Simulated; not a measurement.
Energy landscape near a MgCd3 structure

These are results of DFT PBEsol, scalar-relativistic, plane waves, PAW, not measurements.

Plane waves to 420 eV, a k mesh through Γ of 14×14×14 on the computed 4-atom cell and Gaussian smearing (0.10 eV); no spin polarisation.

Reference cell:

```xyz
4
Lattice="-2.1961 2.1961 4.4112 2.1961 -2.1961 4.4112 2.1961 2.1961 -4.4112" Properties=species:S:1:pos:R:3 pbc="T T T"
Mg    0.0000    0.0000    0.0000
Cd    0.0000    0.0000    4.4112
Cd    2.1961    0.0000    2.2056
Cd    0.0000    2.1961    2.2056
```

Each variant moves atoms of this cell by the vectors given, if any (Å), and then applies a symmetric strain (tensor components, Cartesian axes). The reference cell isn't relaxed at this level. Energies are per atom at zero smearing, counted from the lowest variant. Pressure is positive in compression.

1. strain (xx yy zz yz xz xy, %) -0.46 -0.46 5.54 0.00 0.00 0.00
2. strain (xx yy zz yz xz xy, %) 5.24 5.24 3.74 0.00 0.00 0.00
3. strain (xx yy zz yz xz xy, %) -1.68 -1.68 -4.68 0.00 0.00 0.00

```
variant  ΔE (meV/atom) P (GPa) largest force (eV/Å) gap on mesh (eV) space group
      1           12.7    -3.04                  0.00                 0       I4/mmm
      2           68.7    -5.81                  0.00                 0       I4/mmm
      3              ?        ?                     ?                 ?            ?
```

Give the withheld rows.

```
variant  ΔE (meV/atom) P (GPa) largest force (eV/Å) gap on mesh (eV) space group
      3            0.0     3.40                  0.00                 0       I4/mmm
```

Run times: 3 timed runs behind this (PBEsol single point; inputs of 4 atoms) took 16 to 25 s of wall time each, on one thread (processor not recorded). Launch command: `dft run input.yaml --threads 1 --pin off --max-ram 1331MiB --backend cpu --events-out ev --progress --plain --runs-dir out`. The program was a development build.
